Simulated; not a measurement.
# ScCuO2, relaxed

Wanted: the geometry at rest of ScCuO2 (a crystal from a database, its volume scaled a little), relaxing cell and atoms, and its electronic structure there.

Computed, not measured: unnamed code, DFT, r2SCAN, collinear spin, plane waves, PAW.

## 1. The system as given

The structure is hexagonal, space group P6_3/mmc (No. 194). Conventional cell: a = 3.226 Å, b = 3.226 Å, c = 11.435 Å, α = 90.00°, β = 90.00°, γ = 120.00°. Cu (site symmetry -6m2) has 2 O at 1.84 Å as nearest neighbours. Around Sc (site symmetry -3m) lie 6 O at 2.12 to 2.13 Å. O (site symmetry 3m) has 1 Cu at 1.84 Å and 3 Sc at 2.12 to 2.13 Å as nearest neighbours.

In its conventional cell, by symmetry (the run takes the cell typed in the input):

```cif
data_structure
_symmetry_space_group_name_H-M 'P6_3/mmc'
_symmetry_Int_Tables_number 194
_cell_length_a 3.2258
_cell_length_b 3.2258
_cell_length_c 11.4350
_cell_angle_alpha 90.000
_cell_angle_beta 90.000
_cell_angle_gamma 120.000
_cell_volume 103.05
loop_
_atom_site_label
_atom_site_type_symbol
_atom_site_symmetry_multiplicity
_atom_site_Wyckoff_symbol
_atom_site_fract_x
_atom_site_fract_y
_atom_site_fract_z
_atom_site_occupancy
Cu1 Cu 2 c 0.33333 0.66667 0.25000 1
Sc1 Sc 2 a 0.00000 0.00000 0.00000 1
O1 O 4 f 0.33333 0.66667 0.08950 1
```

It starts from an earlier solution of the starting cell (checkpoint.read).

## 2. The walk to rest

input.yaml reads:

```yaml
crystal:
  lattice:
    - [3.22576521, 0.0, 0.0]
    - [-1.6128826, 2.79359108, 0.0]
    - [0.0, 0.0, 11.4350083]
  atoms:
    - { symbol: Cu, position: [0.3333, 0.6667, 0.25] }
    - { symbol: Cu, position: [0.6666, 0.3333, 0.75] }
    - { symbol: Sc, position: [0.0, 0.0, 0.0] }
    - { symbol: Sc, position: [0.0, 0.0, 0.5] }
    - { symbol: O, position: [0.3333, 0.6667, 0.0895] }
    - { symbol: O, position: [0.6666, 0.3333, 0.5895] }
    - { symbol: O, position: [0.3333, 0.6667, 0.4105] }
    - { symbol: O, position: [0.6667, 0.3334, 0.9105] }
kpoints:
  mp_grid: { grid: [8, 8, 2], shift: [0, 0, 0] }
magnetization:
  spin_polarized: true
scf:
  occupations: { method: fermi_dirac, width: 0.0757 }
  lower_state_search: "off"
hamiltonian:
  pseudopotentials: { kind: paw }
  xc: r2scan
basis:
  ecutwfc: 500
  fft_grid_basis: typed
relax:
  max_steps: 60
  cell: { p_target: 0.0 }
output:
  forces: true
  stress: true
  eigenvalues: true
  bader: true
  populations: true
  elf: true
  write_potential: true
  volumetric_format: npy
  dos:
    e_range: [-12, 8]
    de: 0.05
    projected: { site_lists: { Cu: [Cu], O: [O], Sc: [Sc] } }
checkpoint:
  read: saved_state
```

Run with:

```
> dft run input.yaml --threads 2 --pin off --max-ram 4096MiB --backend cpu --events-out ev --progress --plain --runs-dir out
```

What it wrote, cut to the lines that bear on the results:

```text
Warning: RAYON_NUM_THREADS=2 ignored (pool sized by the plan → 2); use --threads N
band count auto-derived: 52 (N_el = 84.0; filled up to band 42; 51 by the electrons, moments and atoms)
[...]
Pseudopotentials: kind: paw
Pseudopotential: Cu, paw, valence charge 19, recommended cutoff 500 eV (meta_gga), Cu.paw
Pseudopotential: Sc, paw, valence charge 11, recommended cutoff 500 eV (meta_gga), Sc.paw
Pseudopotential: O, paw, valence charge 6, recommended cutoff 500 eV (meta_gga), O.paw
Functional definition: r2SCAN
[...]
Crystal: 8 atoms, lattice volume = 103.046 Å³
Basis set: ecut = 500 eV, 2579 PW (Γ), exchange–correlation on 96×96×360 points (64 copies of the dense FFT grid, shifted against one another)
Bands: 52, of which v1, the nominal top of the filled ones, is band 42 counted from 1 (41 counted from 0)
Symmetry: 1 space group operations
Space group: P1 (ITA 1), of the structure as read, at distance tolerance 4.7e-5 Å
k-points: 68 of 128 (time reversal used)
[...]
SCF iter   1: F=-19828.346678 eV  HF=-19828.171877 eV  |F-HF|=1.75e-1  |Δ(HF+E_count)|=         —  Δρ=3.94e-3 (↑3.94e-3 ↓3.94e-3)  dr2=4.07e-3  dr2_τ=1.05e-3  dr2_m=0.00e0  M=0.000 μB ∫|m|=0.000 μB  β_m=0.30  ethr=4.93e-6  ⟨swp⟩=2.0  Hψ=17875  notcnv=0
[...]
spin=Collinear: Resta preconditioning applied to the charge; magnetization (m = ρ↑ − ρ↓) channel mixes plain (no charge-response kernel on spin).
[...]
relax step   1: F+E_penalty+E_count = -19828.35214599 eV  Δ(F+E_penalty+E_count) = +0.000e0 eV  max|allowed force component| = 5.699e-2 eV/Å  Δτ_max = 0.0000 Å  P = -2.195 GPa  Ω = 103.046 Å³  (8 SCF iters, dr2 threshold 1.00e-7 eV, accepted)
[...]
relax step   2: F+E_penalty+E_count = -19828.36209735 eV  Δ(F+E_penalty+E_count) = -9.951e-3 eV  max|allowed force component| = 1.181e-1 eV/Å  Δτ_max = 0.0026 Å  P = -0.642 GPa  Ω = 102.054 Å³  energy of the carried Pulay correction = +6.838e-4 eV  (7 SCF iters, dr2 threshold 8.00e-7 eV, accepted)
[...]
relax step   3: F+E_penalty+E_count = -19828.36197899 eV  Δ(F+E_penalty+E_count) = +1.184e-4 eV  max|allowed force component| = 1.953e-1 eV/Å  Δτ_max = 0.0098 Å  P = +0.039 GPa  Ω = 101.643 Å³  energy of the carried Pulay correction = +9.690e-4 eV  (7 SCF iters, dr2 threshold 8.00e-7 eV, [...]
spin=Collinear: Resta preconditioning applied to the charge; magnetization (m = ρ↑ − ρ↓) channel mixes plain (no charge-response kernel on spin).
[...]
SCF iter   6: F=-19828.364125 eV  HF=-19828.364126 eV  |F-HF|=6.71e-7  |Δ(HF+E_count)|=   5.15e-7  Δρ=1.87e-5 (↑1.87e-5 ↓1.87e-5)  dr2=1.03e-6  dr2_τ=1.16e-8  dr2_m=0.00e0  M=0.000 μB ∫|m|=0.000 μB  β_m=0.75  ethr=1.41e-9  ⟨swp⟩=2.0  Hψ=5002  notcnv=0
```

## 3. More of the same log

Output, continued:

```text
SCF iter   7: F=-19828.364126 eV  HF=-19828.364126 eV  |F-HF|=8.60e-9  |Δ(HF+E_count)|=   4.92e-8  Δρ=1.98e-6 (↑1.98e-6 ↓1.98e-6)  dr2=9.40e-9  dr2_τ=1.98e-10  dr2_m=0.00e0  M=0.000 μB ∫|m|=0.000 μB  β_m=0.87  ethr=1.23e-9  ⟨swp⟩=2.0  Hψ=4954  notcnv=0
SCF iter   8: F=-19828.364126 eV  HF=-19828.364126 eV  |F-HF|=1.35e-10  |Δ(HF+E_count)|=   1.19e-8  Δρ=7.92e-7 (↑7.92e-7 ↓7.92e-7)  dr2=1.60e-9  dr2_τ=2.16e-11  dr2_m=0.00e0  M=0.000 μB ∫|m|=0.000 μB  β_m=0.94  ethr=1.12e-11  ⟨swp⟩=2.0  Hψ=5309  notcnv=0
SCF iter   9: F=-19828.364126 eV  HF=-19828.364126 eV  |F-HF|=7.71e-10  |Δ(HF+E_count)|=  6.22e-10  Δρ=5.26e-7 (↑5.26e-7 ↓5.26e-7)  dr2=7.40e-10  dr2_τ=3.97e-12  dr2_m=0.00e0  M=0.000 μB ∫|m|=0.000 μB  β_m=0.73  ethr=1.90e-12  ⟨swp⟩=2.5  Hψ=5843  notcnv=0
SCF iter  10: F=-19828.364126 eV  HF=-19828.364126 eV  |F-HF|=3.24e-10  |Δ(HF+E_count)|=  7.28e-11  Δρ=3.45e-7 (↑3.45e-7 ↓3.45e-7)  dr2=2.93e-10  dr2_τ=1.13e-12  dr2_m=0.00e0  M=0.000 μB ∫|m|=0.000 μB  β_m=0.60  ethr=1.00e-12  ⟨swp⟩=2.0  Hψ=6324  notcnv=0
SCF iter  11: F=-19828.364126 eV  HF=-19828.364126 eV  |F-HF|=2.18e-11  |Δ(HF+E_count)|=  4.00e-11  Δρ=8.70e-8 (↑8.70e-8 ↓8.70e-8)  dr2=2.07e-11  dr2_τ=1.18e-13  dr2_m=0.00e0  M=0.000 μB ∫|m|=0.000 μB  ethr=1.00e-12  ⟨swp⟩=4.0  Hψ=14642  notcnv=0
SCF 4 converged in 11 iterations: F = -19828.364126 eV  dr2 = 2.07e-11
relax step   4: F+E_penalty+E_count = -19828.36412578 eV  Δ(F+E_penalty+E_count) = -2.028e-3 eV  max|allowed force component| = 3.307e-2 eV/Å  Δτ_max = 0.0025 Å  P = -0.294 GPa  Ω = 101.846 Å³  energy of the carried Pulay correction = +8.282e-4 eV  (11 SCF iters, accepted)
Crystal: 8 atoms, lattice volume = 101.685 Å³
iter 1 solved again at ethr=1.91e-7 eV; its pass at ethr=3.10e-3 eV (dr2=1.60e-4 eV) is discarded
SCF iter   1: F=-19828.364484 eV  HF=-19828.364378 eV  |F-HF|=1.05e-4  |Δ(HF+E_count)|=         —  Δρ=2.36e-4 (↑2.36e-4 ↓2.36e-4)  dr2=1.37e-4  dr2_τ=8.21e-5  dr2_m=0.00e0  M=0.000 μB ∫|m|=0.000 μB  β_m=0.30  ethr=1.91e-7  ⟨swp⟩=2.0  Hψ=14198  notcnv=0
preconditioner: auto → Resta (q_TF=auto, 2.643 Å⁻¹)  ε∞=5.3  [insulator: Δε(μ)=2.571 eV  Ē_g=14.215 eV  σ=0.076 eV  W_gap=1.00  n_scr=38 (ndim 8)  ℏωp=29.5 eV  f_vac=0.017  D(μ)=0.00/eV (n_scr^D=0)  ε∞_Penn≈5.3]
spin=Collinear: Resta preconditioning applied to the charge; magnetization (m = ρ↑ − ρ↓) channel mixes plain (no charge-response kernel on spin).
SCF iter   2: F=-19828.364560 eV  HF=-19828.364582 eV  |F-HF|=2.13e-5  |Δ(HF+E_count)|=   2.03e-4  Δρ=7.22e-5 (↑7.22e-5 ↓7.22e-5)  dr2=2.00e-5  dr2_τ=2.83e-7  dr2_m=0.00e0  M=0.000 μB ∫|m|=0.000 μB  β_m=0.33  ethr=1.63e-7  ⟨swp⟩=2.0  Hψ=6256  notcnv=0
SCF iter   3: F=-19828.364568 eV  HF=-19828.364576 eV  |F-HF|=7.20e-6  |Δ(HF+E_count)|=   6.05e-6  Δρ=5.31e-5 (↑5.31e-5 ↓5.31e-5)  dr2=1.03e-5  dr2_τ=7.50e-8  dr2_m=0.00e0  M=0.000 μB ∫|m|=0.000 μB  β_m=0.44  ethr=2.39e-8  ⟨swp⟩=2.0  Hψ=4967  notcnv=0
SCF iter   4: F=-19828.364573 eV  HF=-19828.364573 eV  |F-HF|=3.40e-8  |Δ(HF+E_count)|=   2.29e-6  Δρ=1.51e-5 (↑1.51e-5 ↓1.51e-5)  dr2=6.20e-7  dr2_τ=1.50e-8  dr2_m=0.00e0  M=0.000 μB ∫|m|=0.000 μB  ethr=9.52e-10  ⟨swp⟩=6.0  Hψ=22393  notcnv=0
SCF 5 converged in 4 iterations: F = -19828.364573 eV  dr2 = 6.20e-7
relax step   5: F+E_penalty+E_count = -19828.36457335 eV  Δ(F+E_penalty+E_count) = -4.476e-4 eV  max|allowed force component| = 9.536e-4 eV/Å  Δτ_max = 0.0006 Å  P = -0.001 GPa  Ω = 101.685 Å³  energy of the carried Pulay correction = +9.397e-4 eV  (4 SCF iters, dr2 threshold 8.00e-7 eV, accepted)
Initial wavefunctions: pseudopotential atomic-orbital guess (no wavefunctions were taken with the density)
iter 1 solved again at ethr=3.97e-8 eV; its pass at ethr=3.10e-3 eV (dr2=3.33e-5 eV) is discarded
SCF iter   1: F=-19828.363610 eV  HF=-19828.363610 eV  |F-HF|=2.76e-8  |Δ(HF+E_count)|=         —  Δρ=2.66e-5 (↑2.66e-5 ↓2.66e-5)  dr2=8.88e-7  dr2_τ=3.11e-7  dr2_m=0.00e0  M=0.000 μB ∫|m|=0.000 μB  β_m=0.30  ethr=3.97e-8  ⟨swp⟩=3.0  Hψ=21085  notcnv=0
preconditioner: auto → Resta (q_TF=auto, 2.643 Å⁻¹)  ε∞=5.3  [insulator: Δε(μ)=2.577 eV  Ē_g=14.215 eV  σ=0.076 eV  W_gap=1.00  n_scr=38 (ndim 8)  ℏωp=29.5 eV  f_vac=0.017  D(μ)=0.00/eV (n_scr^D=0)  ε∞_Penn≈5.3]
spin=Collinear: Resta preconditioning applied to the charge; magnetization (m = ρ↑ − ρ↓) channel mixes plain (no charge-response kernel on spin).
SCF iter   2: F=-19828.363615 eV  HF=-19828.363614 eV  |F-HF|=3.87e-8  |Δ(HF+E_count)|=   4.30e-6  Δρ=2.08e-5 (↑2.08e-5 ↓2.08e-5)  dr2=6.30e-7  dr2_τ=4.86e-8  dr2_m=0.00e0  M=0.000 μB ∫|m|=0.000 μB  β_m=0.54  ethr=1.06e-9  ⟨swp⟩=2.0  Hψ=4854  notcnv=0
SCF iter   3: F=-19828.363614 eV  HF=-19828.363615 eV  |F-HF|=4.57e-7  |Δ(HF+E_count)|=   2.54e-7  Δρ=1.34e-5 (↑1.34e-5 ↓1.34e-5)  dr2=4.25e-7  dr2_τ=5.75e-9  dr2_m=0.00e0  M=0.000 μB ∫|m|=0.000 μB  β_m=0.43  ethr=7.50e-10  ⟨swp⟩=2.0  Hψ=5030  notcnv=0
SCF iter   4: F=-19828.363615 eV  HF=-19828.363615 eV  |F-HF|=1.51e-8  |Δ(HF+E_count)|=   6.39e-8  Δρ=3.52e-6 (↑3.52e-6 ↓3.52e-6)  dr2=3.37e-8  dr2_τ=1.09e-9  dr2_m=0.00e0  M=0.000 μB ∫|m|=0.000 μB  β_m=0.72  ethr=5.06e-10  ⟨swp⟩=2.0  Hψ=4301  notcnv=0
SCF iter   5: F=-19828.363615 eV  HF=-19828.363615 eV  |F-HF|=9.47e-9  |Δ(HF+E_count)|=   2.00e-8  Δρ=1.91e-6 (↑1.91e-6 ↓1.91e-6)  dr2=1.33e-8  dr2_τ=1.14e-10  dr2_m=0.00e0  M=0.000 μB ∫|m|=0.000 μB  β_m=0.73  ethr=4.01e-11  ⟨swp⟩=2.7  Hψ=6455  notcnv=0
SCF iter   6: F=-19828.363615 eV  HF=-19828.363615 eV  |F-HF|=2.40e-10  |Δ(HF+E_count)|=   1.77e-9  Δρ=5.16e-7 (↑5.16e-7 ↓5.16e-7)  dr2=5.71e-10  dr2_τ=8.76e-12  dr2_m=0.00e0  M=0.000 μB ∫|m|=0.000 μB  β_m=0.86  ethr=1.59e-11  ⟨swp⟩=2.1  Hψ=4671  notcnv=0
SCF iter   7: F=-19828.363615 eV  HF=-19828.363615 eV  |F-HF|=1.82e-11  |Δ(HF+E_count)|=  4.84e-10  Δρ=1.87e-7 (↑1.87e-7 ↓1.87e-7)  dr2=7.99e-11  dr2_τ=1.68e-12  dr2_m=0.00e0  M=0.000 μB ∫|m|=0.000 μB  ethr=1.00e-12  ⟨swp⟩=4.0  Hψ=15397  notcnv=0
SCF 6 converged in 7 iterations: F = -19828.363615 eV  dr2 = 7.99e-11
relax step   6: F+E_penalty+E_count = -19828.36361467 eV  Δ(F+E_penalty+E_count) = +9.587e-4 eV  max|allowed force component| = 8.566e-4 eV/Å  Δτ_max = 0.0000 Å  P = +0.001 GPa  Ω = 101.685 Å³  stress off target by 1.02e-3 GPa  SCF on the basis re-selected at this cell (its energy is not comparable with the rows above)  (7 SCF iters)
basis re-selected at this cell: Δ(F+E_penalty+E_count) = +9.587e-4 eV, ΔP = +0.002 GPa vs the last step (what re-selecting the basis moved, of the pressure what is left beyond the Pulay correction that the steps carried, after the strain that the cell walked since its last selection, with what the two solves' SCF thresholds leave and, on support functions, any second-order correction that the steps lacked; it is no measure of the basis error at this ecutwfc). This SCF's stress stands 1.02e-3 GPa from its target on what of the cell is left free (relax.cell.stress_tol is 5.00e-2 GPa) and its largest allowed force component is 8.57e-4 eV/Å (relax.f_tol is 1.00e-2 eV/Å): within both
SCF converged after 7 iterations
Magnetization: 0.0000 μB (42.0000 up, 42.0000 down)
Absolute magnetization: 0.0000 μB (∫|ρ↑−ρ↓|)
Spin contamination: 0.0000 ħ² per cell (⟨S²⟩ above its minimum at these occupations)
Per-site moments (μB) at R_I (Å): [(0.0, 0.7513036734811007), (0.0, 0.75130364949886), (0.0, 0.8732043367626982), (0.0, 0.8732043412814977), (0.0, 0.7513036971842175), (0.0, 0.75130364949886), (0.0, 0.7513036734811007), (0.0, 0.7513036695363663)]
Free energy (F): -19828.363615 eV
Harris-Foulkes:  -19828.363615 eV  (|F-HF|=1.82e-11)
Internal energy: -19828.363615 eV  (E = F + TS)
E sigma→0 (E₀):  -19828.363615 eV
Entropy (-TS):   -0.000000 eV (-0.000 meV/atom)
Fermi energy:    10.760838 eV
--- Per-component energies (eV) ---
  E_band       = -1346.205402
  E_kinetic    = 1832.748569
  E_local      = -13215.389286  (includes V_loc(G=0)·N_el)
  E_nonlocal   = 1145.840285
  E_hartree    = 5583.913182
  E_xc         = -663.815465
  E_vxc        = -957.848921  (∫ρ·V_xc dr)
  E_paw        = -5929.839848  (= ΣΔE_a)
  E_vpaw       = -1382.864727  (= ΣTr[D̂ρ^β])
  E_aug_tail   = 0.004168  (compensation charges beyond the density's cutoff)
  E_vtau       = 63.477415  (kinetic-family band-sum trace: ∫τ·v_τ [+ j·A + Jᵃ·Aᵃ] dr)
  E_ewald      = -8580.618257
  E_core_change = -1.206963  (= ΣΔE_core)
  E_smearing   = -0.000000  (= −TS)
  E_closure    = -0.000000  (closes the sum)
  Σ components = -19828.363615   (vs F -19828.363615, Δ=0.00e0)
--- Forces (eV/Å), atoms counted from 1 ---
  atom   1  Cu     0.00000178    -0.00000070    -0.00000087
  atom   2  Cu     0.00002499     0.00002882     0.00000060
  atom   3  Sc    -0.00012092     0.00019982     0.00000042
  atom   4  Sc    -0.00023696    -0.00000116    -0.00000034
  atom   5  O      0.00007868    -0.00008256    -0.00085513
  atom   6  O      0.00011882     0.00002526    -0.00085658
  atom   7  O      0.00011230    -0.00002401     0.00085586
  atom   8  O      0.00002024    -0.00014519     0.00085621
  max |Σ_I F_I| component: 1.07e-6 eV/Å
--- Stress (GPa, compression-positive) ---
        0.000941      -0.000136      -0.000021
       -0.000136       0.000771      -0.000036
       -0.000021      -0.000036      -0.000030
  P = ⅓ Tr σ = 0.0006 GPa (0.006 kbar)
--- Band table (eV; the first three rows and the last of 136) ---
  k-point 0 ↑: bands = ["-105.6265", "-105.6265", "-61.6369", "-61.6369", "-61.3885", "-61.3884", "-61.3884", "-61.3884", "-41.4229", "-41.4229", "-19.2513", "-19.2485", "-18.8595", "-18.8595", "-18.8595", "-18.8595", "-10.5074", "-10.3337", "-9.4366", "-9.2168", "2.5652", "3.8271", "4.2956", "4.6577", "4.6577", "4.9034", "4.9035", "6.0188", "6.2616", "6.2616", "6.5874", "6.6613", "7.0022", "7.0022", "8.0124", "8.0124", "8.0167", "8.0167", "8.3873", "8.3873", "9.0215", "9.0215", "12.2590", "13.0803", "13.0803", "13.0933", "13.0933", "13.5911", "13.7248", "13.9988", "15.8541", "16.0841"]
  k-point 1 ↑: bands = ["-105.6265", "-105.6265", "-61.6369", "-61.6369", "-61.3885", "-61.3885", "-61.3884", "-61.3884", "-41.4229", "-41.4229", "-19.2499", "-19.2499", "-18.8595", "-18.8595", "-18.8595", "-18.8595", "-10.4289", "-10.4289", "-9.3186", "-9.3186", "2.9686", "2.9686", "4.7649", "4.7649", "4.7649", "4.7649", "5.3627", "5.3627", "6.6040", "6.6041", "6.6041", "6.6041", "6.6283", "6.6283", "8.0146", "8.0146", "8.0146", "8.0146", "8.7464", "8.7464", "8.7464", "8.7464", "12.9063", "12.9063", "13.0874", "13.0874", "13.0874", "13.0874", "13.7849", "13.7849", "16.1779", "16.1779"]
  k-point 2 ↑: bands = ["-105.6265", "-105.6265", "-61.6368", "-61.6368", "-61.3890", "-61.3890", "-61.3886", "-61.3886", "-41.4139", "-41.4139", "-19.2248", "-19.2224", "-18.9607", "-18.9604", "-18.8751", "-18.8751", "-10.3569", "-10.1813", "-9.5000", "-9.2864", "2.7318", "3.8718", "3.9822", "4.4318", "4.7361", "4.9974", "5.3949", "5.8870", "6.1588", "6.1591", "6.2626", "6.8463", "6.9125", "7.1648", "7.9879", "7.9929", "8.0769", "8.0795", "8.4061", "8.4203", "8.8920", "8.9616", "12.4546", "12.8515", "13.0452", "13.2889", "13.3115", "13.6198", "13.6744", "13.9823", "15.6877", "16.0498"]
  k-point 67 ↓: bands = ["-105.6263", "-105.6263", "-61.6365", "-61.6365", "-61.3924", "-61.3924", "-61.3895", "-61.3895", "-41.3609", "-41.3609", "-19.5079", "-19.5079", "-19.0550", "-19.0550", "-18.9650", "-18.9650", "-9.9284", "-9.9284", "-9.2628", "-9.2628", "3.3555", "3.3555", "4.2435", "4.2435", "4.8878", "4.8878", "5.2029", "5.2029", "5.7708", "5.7709", "6.0290", "6.0290", "7.5333", "7.5333", "8.4498", "8.4498", "8.5156", "8.5156", "8.6630", "8.6630", "9.3536", "9.3536", "12.2366", "12.2366", "13.3658", "13.3658", "14.1877", "14.1877", "14.2359", "14.2359", "15.3286", "15.3287"]
--- Relaxed structure (5 steps of the walk, 4 accepted, 1 SCFs on fresh bases) ---
  F+E_penalty+E_count = -19828.36361467 eV   max|allowed force component| = 8.566e-4 eV/Å   (the final SCF, on the basis selected at the relaxed cell)
  cell:  # Å, volume = 101.6853 Å³
    - [3.216171533268345, 2.469276659582344e-6, 9.489393447989678e-6]
    - [-1.6080836231954354, 2.785288076549042, 9.387937648268843e-6]
    - [3.3638930850682585e-5, 5.784912199086268e-5, 11.351377745968241]
  atoms:
    - { symbol: Cu, position: [0.3333073567404496, 0.6666807585493657, 0.25000000292612656] }
    - { symbol: Cu, position: [0.6666366920982075, 0.3333438301877846, 0.7499999971517812] }
    - { symbol: Sc, position: [-1.8707696105073393e-5, 1.1396720831311108e-5, -3.1010792926161623e-9] }
    - { symbol: Sc, position: [-2.2664405460942834e-5, 7.434424292597166e-6, 0.5000000037249951] }
    - { symbol: O, position: [0.3333096293463114, 0.6666829224629094, 0.08954879277330073] }
    - { symbol: O, position: [0.6666296516990523, 0.3333360185224607, 0.5895487972276323] }
    - { symbol: O, position: [0.33330533722513905, 0.6666785932616534, 0.4104512080165389] }
    - { symbol: O, position: [0.6666527049924057, 0.3333590458707025, 0.910451201280705] }
--- Löwdin populations: 8 sites ---
  site symbol       q [e]    m [muB]
     0     Cu     18.3855     0.0000
     1     Cu     18.3855     0.0000
     2     Sc      9.7908     0.0000
     3     Sc      9.7908     0.0000
     4      O      6.8425     0.0000
     5      O      6.8425     0.0000
     6      O      6.8425     0.0000
     7      O      6.8425     0.0000
  spilling = 0.003300 (of n_electrons = 84.000000)
--- Bader charges: 8 sites ---
  site symbol  charge [e]  shift [e]    m [muB]
     0     Cu      0.5827     0.0055     0.0000
     1     Cu      0.5827     0.0055     0.0000
     2     Sc      2.0948     0.0008     0.0000
     3     Sc      2.0948     0.0008     0.0000
     4      O     -1.3387     0.0032     0.0000
     5      O     -1.3387     0.0032     0.0000
     6      O     -1.3387     0.0032     0.0000
     7      O     -1.3387     0.0032     0.0000
  estimated error of the sums over rays = 3.5e-4 e
```

Run time: 5.5 min. Hardware: 2 threads of an Arm CPU, shared host; peak memory 0.94 GiB.

Relaxation path:

| step | energy from step 1 (eV/cell) | largest force component (eV/Å) | pressure (GPa) | volume (Å³) |
| --- | --- | --- | --- | --- |
| 1 | 0.0000 | 0.0570 | -2.20 | 103.05 |
| 2 | -0.0100 | 0.1181 | -0.64 | 102.05 |
| 3x | -0.0098 | 0.1953 | 0.04 | 101.64 |
| 4 | -0.0120 | 0.0331 | -0.29 | 101.85 |
| 5 | -0.0124 | 0.0010 | 0.00 | 101.69 |
| 6 | -0.0115 | 0.0009 | 0.00 | 101.69 |

Step 1 is the start. Step 6 repeats the geometry before on a plane-wave basis chosen anew for that cell, so the energy can jump there without any move; the table keeps such jumps. 1 step was tried and not accepted (marked x).

| input's cell | before | after | change |
| --- | --- | --- | --- |
| a (Å) | 3.226 | 3.216 | -0.3 % |
| b (Å) | 3.226 | 3.216 | -0.3 % |
| c (Å) | 11.435 | 11.351 | -0.7 % |
| volume (Å³/atom) | 12.88 | 12.71 | -1.3 % |

## 4. States by energy

Counts of states in windows (eV from the Fermi level; tetrahedra), total and projected:

| from | to | total | Cu d | O p | Sc d |
| --- | --- | --- | --- | --- | --- |
| -5.5 | -5.0 | 3.49 | 0.36 | 2.71 | 0.27 |
| -5.0 | -4.5 | 5.19 | 0.64 | 4.17 | 0.17 |
| -4.5 | -4.0 | 1.25 | 0.17 | 0.99 | 0.04 |
| -4.0 | -3.5 | 0.42 | 0.18 | 0.13 | 0.01 |
| -3.5 | -3.0 | 2.39 | 1.97 | 0.13 | 0.03 |
| -3.0 | -2.5 | 4.58 | 4.34 | 0.09 | 0.02 |
| -2.5 | -2.0 | 8.82 | 7.38 | 1.05 | 0.23 |
| -2.0 | -1.5 | 2.90 | 2.08 | 0.53 | 0.06 |
| -1.5 | -1.0 | 0.93 | 0.67 | 0.12 | 0.02 |
| -1.0 | -0.5 | 0.00 | 0.00 | 0.00 | 0.00 |
| -0.5 | 0.0 | 0.00 | 0.00 | 0.00 | 0.00 |
| 0.0 | 0.5 | 0.00 | 0.00 | 0.00 | 0.00 |
| 0.5 | 1.0 | 0.00 | 0.00 | 0.00 | 0.00 |
| 1.0 | 1.5 | 0.17 | 0.01 | 0.01 | 0.09 |
| 1.5 | 2.0 | 2.70 | 0.19 | 0.22 | 1.42 |
| 2.0 | 2.5 | 2.43 | 0.13 | 0.21 | 1.46 |

On the mesh the valence top lies at -1.36 eV and the conduction bottom at 1.22 eV on this scale.

## 5. How the electrons are shared

By element, from the tables in the log (a charge is positive for electrons lost): Löwdin charges also hold the electrons that the projection spills.

| element | atoms | Bader charge (e) | Bader volume (Å³) | Löwdin charge (e) |
| --- | --- | --- | --- | --- |
| Cu | 2 | +0.58 | 16.3 | +0.62 |
| Sc | 2 | +2.09 | 8.4 | +1.21 |
| O | 4 | -1.34 | 13.1 | -0.84 |

The Löwdin projection spills 0.3 % of the electrons and depends on the orbitals chosen; where it disagrees with Bader's partition, neither is an observable.

(Part 1 of 2 ends here.)
